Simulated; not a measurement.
# HfO2 (P4_2/nmc): a series of runs

Runs on HfO2. Level: PBE. Tasks: single point.

All numbers are computed with an electronic-structure code; they aren't measurements. Logs are shortened: lines on timing, memory, paths and dates and some standing lists are left out, and cuts for length are marked.

## Step 1: The structure

The structure is tetragonal, space group P4_2/nmc (No. 137). Conventional cell: a = 3.558 Å, b = 3.558 Å, c = 5.172 Å, α = 90.00°, β = 90.00°, γ = 90.00°. Around Hf (site symmetry -4m2) lie 4 O at 2.05 Å. O (site symmetry 2mm) has 2 Hf at 2.05 Å as nearest neighbours.

Measurements of this composition are mostly on another form, of space group No. 14.

## Step 2: Single point, PBE

Contents of input.yaml:

```yaml
crystal:
  lattice:
    - [3.55801933, 0.0, 0.0]
    - [0.0, 3.55801933, 0.0]
    - [0.0, 0.0, 5.17186121]
  atoms:
    - { symbol: Hf, position: [0.0, 0.0, 0.0] }
    - { symbol: Hf, position: [0.5, 0.5, 0.5] }
    - { symbol: O, position: [0.0, 0.5, 0.19720788] }
    - { symbol: O, position: [0.5, 0.0, 0.30279212] }
    - { symbol: O, position: [0.5, 0.0, 0.80279212] }
    - { symbol: O, position: [0.0, 0.5, 0.69720788] }
hamiltonian:
  xc: pbe
  pseudopotentials: { kind: paw }
kpoints:
  mp_grid: { grid: [8, 8, 5] }
scf:
  occupations: { method: fermi_dirac, width: 0.05 }
output:
  forces: true
  stress: true
  eigenvalues: true
```

Potentials or basis: built-in PAW.

On the command line:

```bash
> dft run input.yaml --threads 2 --pin off --max-ram 5632MiB --backend cpu --events-out ev --progress --plain --runs-dir out
```

What it wrote:

```text
Warning: RAYON_NUM_THREADS=2 ignored (pool sized by the plan → 2); use --threads N
Engine: dft, x86_64-unknown-linux-gnu
Pseudopotentials: kind: paw
Pseudopotential: Hf, paw, valence charge 26, recommended cutoff 420 eV (normal), Hf.paw
Pseudopotential: O, paw, valence charge 6, recommended cutoff 420 eV (normal), O.paw
Functional definition: PBE
  parameter kappa = 0.804
  parameter beta = 0.06672455060314922
  exchange = pbe_x(kappa = kappa, mu = beta*pi^2/3)
  correlation = pbe_c(beta = beta)
Crystal: 6 atoms, lattice volume = 65.473 Å³
Basis set: ecut = 420 eV, 1277 PW (Γ), exchange–correlation on 48×48×72 points (8 copies of the dense FFT grid, shifted against one another)
Bands: 46, of which v1, the nominal top of the filled ones, is band 38 counted from 1 (37 counted from 0)
Symmetry: 16 space group operations
Space group: P42/nmc (ITA 137), of the structure as read, at distance tolerance 4.0e-5 Å
k-points: 45 of 320
Non-local potential: Hf, projectors of the file, l = 0: 3, l = 1: 2, l = 2: 2, l = 3: 3
Non-local potential: O, projectors of the file, l = 0: 2, l = 1: 2, l = 2: 1
PAW form: soft (Blöchl's): semilocal exchange-correlation on the pseudo side does not see the compensation charge
PAW one-centre angular grid: Hf, 590 points (default); XC on 64 Gauss nodes
PAW one-centre angular grid: O, 110 points (default); XC on 64 Gauss nodes
Initial density: superposition of atomic densities (neutral atoms: chi_scale 0, normalization atom), corrected by the library's trained network
Initial wavefunctions: pseudopotential atomic-orbital guess
Functional: x = pbe(κ = 0.804, μ = 0.2195149727645171), c = pbe(β = 0.06672455060314922)
SCF iter   1: F=—  HF=-33722.957354 eV  |F-HF|=—  |Δ(HF+E_count)|=         —  Δρ=3.41e-3  dr2=1.98e-3  ethr=1.77e-3  ⟨swp⟩=5.9  Hψ=6698  notcnv=0
preconditioner: auto → Resta (q_TF=auto, 2.797 Å⁻¹)  ε∞=5.5  [insulator: Δε(μ)=4.764 eV  Ē_g=18.356 eV  σ=0.050 eV  W_gap=1.00  n_scr=28 (ndim 8)  ℏωp=38.9 eV  f_vac=0.056  D(μ)=0.00/eV (n_scr^D=0)  ε∞_Penn≈5.5]
SCF iter   2: F=—  HF=-33722.958434 eV  |F-HF|=—  |Δ(HF+E_count)|=   1.08e-3  Δρ=1.84e-3  dr2=7.28e-4  ethr=2.61e-6  ⟨swp⟩=2.6  Hψ=4462  notcnv=0
SCF iter   3: F=—  HF=-33722.958883 eV  |F-HF|=—  |Δ(HF+E_count)|=   4.49e-4  Δρ=4.77e-4  dr2=1.25e-4  ethr=9.58e-7  ⟨swp⟩=2.0  Hψ=3259  notcnv=0
automatic band count: iteration 3 solves 44 bands in place of 46: the levels show a gap, and the empty bands left out lie too high to hold charge; the band table lists the bands solved (type scf.n_extra_bands for more)
SCF iter   4: F=—  HF=-33722.958859 eV  |F-HF|=—  |Δ(HF+E_count)|=   2.44e-5  Δρ=1.66e-4  dr2=1.74e-5  ethr=1.65e-7  ⟨swp⟩=2.0  Hψ=3254  notcnv=0
SCF iter   5: F=—  HF=-33722.958677 eV  |F-HF|=—  |Δ(HF+E_count)|=   1.82e-4  Δρ=8.07e-5  dr2=4.47e-6  ethr=2.29e-8  ⟨swp⟩=2.1  Hψ=3188  notcnv=0
SCF iter   6: F=—  HF=-33722.958680 eV  |F-HF|=—  |Δ(HF+E_count)|=   2.81e-6  Δρ=2.85e-5  dr2=6.88e-7  ethr=5.89e-9  ⟨swp⟩=2.0  Hψ=3110  notcnv=0
SCF iter   7: F=-33722.958680 eV  HF=-33722.958680 eV  |F-HF|=1.12e-7  |Δ(HF+E_count)|=   6.32e-7  Δρ=1.51e-5  dr2=9.14e-8  ethr=1.32e-10  ⟨swp⟩=6.5  Hψ=9472  notcnv=0
SCF 1 converged in 7 iterations: F = -33722.958680 eV  dr2 = 9.14e-8
SCF converged after 7 iterations
Free energy (F): -33722.958680 eV
Harris-Foulkes:  -33722.958680 eV  (|F-HF|=1.12e-7)
Internal energy: -33722.958680 eV  (E = F + TS)
E sigma→0 (E₀):  -33722.958680 eV
Fermi energy:    17.654520 eV
--- Per-component energies (eV) ---
  E_band       = 100.382407
  E_kinetic    = 1549.262348
  E_local      = -11583.077860  (includes V_loc(G=0)·N_el)
  E_nonlocal   = -2293.287932
  E_hartree    = 5316.548101
  E_xc         = -897.071372
  E_vxc        = -911.655040  (∫ρ·V_xc dr)
  E_paw        = -14487.573066  (= ΣΔE_a)
  E_vpaw       = 2706.056000  (= ΣTr[D̂ρ^β])
  E_aug_tail   = 0.010097  (compensation charges beyond the density's cutoff)
  E_ewald      = -11327.768996
  E_smearing   = -0.000000  (= −TS)
  E_closure    = 0.000000  (closes the sum)
  Σ components = -33722.958680   (vs F -33722.958680, Δ=0.00e0)
--- Forces (eV/Å), atoms counted from 1 ---
  atom   1  Hf     0.00000000     0.00000000     0.00000000
  atom   2  Hf     0.00000000     0.00000000    -0.00000000
  atom   3  O      0.00000000     0.00000000     0.14021940
  atom   4  O      0.00000000     0.00000000    -0.14021940
  atom   5  O      0.00000000     0.00000000    -0.14021940
  atom   6  O      0.00000000     0.00000000     0.14021940
  max |Σ_I F_I| component: 2.78e-17 eV/Å
--- Stress (GPa, compression-positive) ---
       10.311550       0.000000       0.000000
        0.000000      10.311550       0.000000
        0.000000       0.000000       9.394159
  P = ⅓ Tr σ = 10.0058 GPa (100.058 kbar)
--- Band table (eV; the first three rows and the last of 45) ---
  k-point 0: bands = ["-44.9281", "-44.9109", "-14.0151", "-13.6338", "-13.6338", "-13.5699", "-13.5196", "-13.5196", "-2.8969", "-1.2802", "-0.9225", "-0.4474", "5.2032", "5.2032", "5.2094", "5.2172", "5.2172", "5.2375", "5.2378", "5.2462", "5.2462", "5.2635", "5.2658", "5.2658", "5.2744", "5.4349", "9.8544", "10.4179", "10.6247", "10.6247", "12.5768", "12.5768", "13.8944", "13.8944", "14.5269", "15.0831", "15.1360", "15.1360", "19.9760", "19.9917", "21.2263", "21.4488", "21.7579", "22.8465"]
  k-point 1: bands = ["-44.9265", "-44.9125", "-13.9761", "-13.6230", "-13.6230", "-13.6162", "-13.5305", "-13.5305", "-2.7314", "-1.2038", "-1.1541", "-0.5183", "5.2048", "5.2048", "5.2094", "5.2186", "5.2186", "5.2399", "5.2449", "5.2449", "5.2522", "5.2599", "5.2609", "5.2637", "5.2637", "5.4073", "10.2129", "10.7326", "10.7326", "10.8054", "12.2117", "12.2117", "13.9092", "14.1865", "14.1865", "14.4926", "15.1604", "15.1604", "20.1085", "20.1896", "21.2241", "21.2803", "22.2561", "23.4444"]
  k-point 2: bands = ["-44.9222", "-44.9169", "-13.8706", "-13.7334", "-13.5948", "-13.5948", "-13.5591", "-13.5591", "-2.2839", "-1.6906", "-0.9975", "-0.7314", "5.2081", "5.2081", "5.2159", "5.2202", "5.2202", "5.2339", "5.2436", "5.2436", "5.2463", "5.2543", "5.2593", "5.2593", "5.2904", "5.3473", "11.0351", "11.0351", "11.1967", "11.6268", "11.6268", "11.8317", "12.5640", "13.1969", "14.5257", "14.5257", "15.1986", "15.1986", "20.4321", "20.7016", "20.8756", "21.1344", "23.2862", "24.6344"]
  k-point 44: bands = ["-44.9082", "-44.9082", "-13.9233", "-13.9233", "-13.8266", "-13.8266", "-13.6770", "-13.6770", "-0.9654", "-0.9654", "-0.8428", "-0.8428", "5.1947", "5.1947", "5.2104", "5.2104", "5.2202", "5.2202", "5.2219", "5.2219", "5.2252", "5.2252", "5.2665", "5.2665", "5.2809", "5.2809", "10.3050", "10.3050", "11.1674", "11.1674", "13.0099", "13.0099", "13.6239", "13.6239", "13.7911", "13.7911", "15.1658", "15.1658", "21.2155", "21.2155", "21.5364", "21.5364", "22.6357", "22.6357"]
```

Wall time 5.3 s (2 threads of AMD EPYC 7R43 (Zen 3), shared host); peak memory 0.45 GiB.

Results:

```yaml
Free_energy: -33722.9587 eV
Pressure: 10.0 GPa
Largest_force: 0.140 eV/Å
Band_gap_on_the_k_mesh: 4.78 eV, indirect (least direct gap 4.84 eV)
```

Forces in eV/Å, atoms in the order of the input:
```
Hf   0.000  0.000  0.000
Hf   0.000  0.000  0.000
O    0.000  0.000  0.140
O    0.000  0.000 -0.140
O    0.000  0.000 -0.140
O    0.000  0.000  0.140
```

Stress tensor (GPa, compression positive):
```
10.31  0.00  0.00
 0.00 10.31  0.00
 0.00  0.00  9.39
```

Caveat: odd divisions of the mesh miss points on the zone boundary, where band edges often lie, so the gap on the mesh can be too wide; the pressure holds a Pulay correction of +0.8 GPa for the finite cutoff; spin-orbit coupling is left out, which moves the levels of the heavy elements. A k mesh can miss the band edges.

## Step 3: Single point, PBE

input.yaml: that of step 2 with these lines changed.

```diff
@@ -14,3 +14,3 @@
   xc: pbe
-  pseudopotentials: { kind: paw }
+  pseudopotentials: { kind: paw, level: accurate }
 kpoints:
```

Potentials or basis: built-in PAW earlier set.

On the command line:

```bash
> dft run input.yaml --threads 2 --pin off --max-ram 5632MiB --backend cpu --events-out ev --progress --plain --runs-dir out
```

It took 22 s on 2 threads of AMD EPYC 7R43 (Zen 3), shared host; peak memory 0.7 GiB.

Results (log left out):

* Free energy: -33755.2276 eV
* Pressure: 10.1 GPa
* Largest force: 0.140 eV/Å
* Band gap on the k mesh: 4.77 eV, indirect (least direct gap 4.83 eV)

Forces on the atoms (eV/Å):
```
Hf   0.000  0.000  0.000
Hf   0.000  0.000  0.000
O    0.000  0.000  0.140
O    0.000  0.000 -0.140
O    0.000  0.000 -0.140
O    0.000  0.000  0.140
```

Stress tensor (GPa, compression positive):
```
10.38  0.00  0.00
 0.00 10.38  0.00
 0.00  0.00  9.47
```

Levels at points of the mesh, in eV from the valence-band top:
```
             k point  band 36  band 37  band 38  band 39  band 40  band 41
  (0.00, 0.00, 0.00)    -0.11    -0.06    -0.06     4.77     4.79     6.02
 (0.00, -0.50, 0.00)    -1.40    -0.14    -0.14     5.18     5.18     6.21
(-0.50, -0.50, 0.00)    -0.79    -0.49    -0.49     5.81     5.81     6.21
```

Caveat: odd divisions of the mesh miss points on the zone boundary, where band edges often lie, so the gap on the mesh can be too wide; spin-orbit coupling is left out, which moves the levels of the heavy elements.

## Step 4: Single point, PBE

input.yaml: that of step 3 with these lines changed.

```diff
@@ -14,3 +14,3 @@
   xc: pbe
-  pseudopotentials: { kind: paw, level: accurate }
+  pseudopotentials: { kind: paw, source: jth }
 kpoints:
```

Potentials or basis: JTH PAW.

On the command line:

```bash
> dft run input.yaml --threads 2 --pin off --max-ram 5632MiB --backend cpu --events-out ev --progress --plain --runs-dir out
```

It took 20 s on 2 threads of AMD EPYC 7R43 (Zen 3), shared host; peak memory 0.79 GiB.

Results (log left out):

```
Free energy            : -21225.4636 eV
Pressure               : 7.3 GPa
Largest force          : 0.130 eV/Å
Band gap on the k mesh : 4.77 eV, indirect (least direct gap 4.84 eV)
```

Forces in eV/Å, atoms in the order of the input:
```
Hf   0.000  0.000  0.000
Hf   0.000  0.000  0.000
O    0.000  0.000  0.130
O    0.000  0.000 -0.130
O    0.000  0.000 -0.130
O    0.000  0.000  0.130
```

Stress tensor (GPa, compression positive):
```
7.58 0.00 0.00
0.00 7.58 0.00
0.00 0.00 6.63
```

Levels at points of the mesh, in eV from the valence-band top:
```
             k point  band 21  band 22  band 23  band 24  band 25  band 26  band 27  band 28
  (0.00, 0.00, 0.00)    -0.68    -0.11    -0.07    -0.07     4.77     4.78     6.03     6.25
 (0.00, -0.50, 0.00)    -1.43    -1.43    -0.12    -0.12     5.18     5.18     6.21     6.21
(-0.50, -0.50, 0.00)    -0.78    -0.78    -0.52    -0.52     5.82     5.82     6.20     6.20
```

Caveat: odd divisions of the mesh miss points on the zone boundary, where band edges often lie, so the gap on the mesh can be too wide; spin-orbit coupling is left out, which moves the levels of the heavy elements.

## Step 5: Single point, PBE

input.yaml: that of step 4 with these lines changed.

```diff
@@ -14,3 +14,3 @@
   xc: pbe
-  pseudopotentials: { kind: paw, source: jth }
+  pseudopotentials: { kind: nc, source: spms }
 kpoints:
```

Potentials or basis: SPMS NC.

On the command line:

```bash
> dft run input.yaml --threads 2 --pin off --max-ram 5632MiB --backend cpu --events-out ev --progress --plain --runs-dir out
```

What it wrote:

```text
Warning: RAYON_NUM_THREADS=2 ignored (pool sized by the plan → 2); use --threads N
[... 1 set-up line as earlier in the session ...]
Pseudopotentials: kind: nc
Pseudopotential: Hf, nc, valence charge 12, recommended cutoff 408.17079368981996 eV (normal), Hf.nc.paw
Pseudopotential: O, nc, valence charge 6, recommended cutoff 1034.032677347544 eV (normal), O.nc.paw
[... 4 set-up lines as earlier in the session ...]
[... 46 lines left out ...]
  atom   5  O      0.00000000     0.00000000    -0.06581340
  atom   6  O      0.00000000     0.00000000     0.06581340
  max |Σ_I F_I| component: 4.34e-19 eV/Å
--- Stress (GPa, compression-positive) ---
        7.764505       0.000000       0.000000
        0.000000       7.764505       0.000000
        0.000000       0.000000       7.197332
  P = ⅓ Tr σ = 7.5754 GPa (75.754 kbar)
--- Band table (eV; the first three rows and the last of 45) ---
  k-point 0: bands = ["-48.7406", "-48.7237", "-17.7872", "-17.4147", "-17.4147", "-17.3488", "-17.3018", "-17.3018", "-6.5578", "-4.9387", "-4.5575", "-3.9408", "6.1220", "6.6855", "6.8793", "6.8793", "8.8147", "8.8147", "10.1310", "10.1310", "10.7564", "11.3135", "11.3646", "11.3646", "16.2451", "16.2701", "17.4988", "17.7321", "18.0422"]
  k-point 1: bands = ["-48.7390", "-48.7253", "-17.7487", "-17.4040", "-17.4040", "-17.3944", "-17.3126", "-17.3126", "-6.3904", "-4.8517", "-4.7889", "-4.0384", "6.4790", "6.9852", "6.9852", "7.0595", "8.4515", "8.4515", "10.1451", "10.4207", "10.4207", "10.7203", "11.3904", "11.3904", "16.3869", "16.4582", "17.4951", "17.5626", "18.5389"]
  k-point 2: bands = ["-48.7348", "-48.7296", "-17.6448", "-17.5097", "-17.3761", "-17.3761", "-17.3408", "-17.3408", "-5.9371", "-5.3338", "-4.6143", "-4.3015", "7.2833", "7.2833", "7.4556", "7.8705", "7.8705", "8.0659", "8.8115", "9.4240", "10.7573", "10.7573", "11.4325", "11.4325", "16.7111", "16.9695", "17.1560", "17.4027", "19.5680"]
  k-point 44: bands = ["-48.7210", "-48.7210", "-17.6990", "-17.6990", "-17.6039", "-17.6039", "-17.4546", "-17.4546", "-4.6211", "-4.6211", "-4.4910", "-4.4910", "6.5554", "6.5554", "7.4041", "7.4041", "9.2419", "9.2419", "9.8603", "9.8603", "10.0308", "10.0308", "11.3702", "11.3702", "17.4901", "17.4901", "17.8025", "17.8025", "18.8993"]
```

It took 11 s on 2 threads of AMD EPYC 7R43 (Zen 3), shared host; peak memory 0.58 GiB.

What came out:

```yaml
Free_energy: -4885.8495 eV
Pressure: 7.6 GPa
Largest_force: 0.066 eV/Å
Band_gap_on_the_k_mesh: 4.81 eV, indirect (least direct gap 4.88 eV)
```

Forces in eV/Å, atoms in the order of the input:
```
Hf   0.000  0.000  0.000
Hf   0.000  0.000  0.000
O    0.000  0.000  0.066
O    0.000  0.000 -0.066
O    0.000  0.000 -0.066
O    0.000  0.000  0.066
```

Stress tensor (GPa, compression positive):
```
7.76 0.00 0.00
0.00 7.76 0.00
0.00 0.00 7.20
```

Caveat: odd divisions of the mesh miss points on the zone boundary, where band edges often lie, so the gap on the mesh can be too wide; the pressure holds a Pulay correction of +0.5 GPa for the finite cutoff; spin-orbit coupling is left out, which moves the levels of the heavy elements. A k mesh can miss the band edges.

## Step 6: Overview

```tsv
potentials or basis	cutoff (eV)	gap on the mesh (eV)	pressure (GPa)	largest force (eV/Å)
built-in PAW	420	4.78	10.0	0.14
built-in PAW earlier set	900	4.77	10.1	0.14
JTH PAW	1380	4.77	7.3	0.13
SPMS NC	1034	4.81	7.6	0.07
```

Alike in all rows: task single point; level PBE; no spin polarisation; cell as given; k mesh 8 × 8 × 5; smearing fermi-dirac 0.05 eV.

Caveats: odd divisions of the mesh miss points on the zone boundary, where band edges often lie, so the gap on the mesh can be too wide; spin-orbit coupling is left out, which moves the levels of the heavy elements.

Absolute energies hang on the potentials; compare differences alone.
